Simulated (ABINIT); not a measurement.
AlAs:

```
As Al
1.0
     0.00000    2.83040    2.83040
     2.83040    0.00000    2.83040
     2.83040    2.83040    0.00000
As Al
1 1
Direct
  0.75000 0.75000 0.75000
  0.00000 0.00000 0.00000
```

Base run:

```yaml
Program: ABINIT 10.8.3 (patched build)
Functional: WC
Potentials_or_basis: JTH PAW PBE v2.0
Cutoff: 490 eV
k_mesh: 8 × 8 × 8
Occupations: fermi-dirac, width 0.05 eV
Spin: no spin polarisation
```

Its results: band gap on the k mesh 1.32 eV, indirect (least direct gap 1.92 eV); pressure 0.6 GPa.

Question: After a change of settings the same cell gave: band gap on the k mesh 1.49 eV, indirect (least direct gap 2.14 eV); pressure 3.7 GPa. Which change was it?
A. functional from WC to LDA
B. functional from WC to BLYP
C. functional from WC to PW91
D. functional from WC to revPBE

Answer: D.

revPBE binds less tightly than WC, so the same cell stands under more pressure.

Caveats: the PAW data sets were made with another functional, which shifts forces and pressure a little.

Runs at the PBE level aren't shown here.

Timing: 10 timed runs behind this (inputs of 2 atoms) took 46 s to 2.8 min of wall time each (median 50 s), on one thread of Arm Neoverse V1. For example: LDA band structure, 46 s; revPBE band structure, 48 s; BLYP band structure, 49 s; PW91 band structure, 52 s. This isn't a like-for-like benchmark. The hosts were shared, so the times are rough.
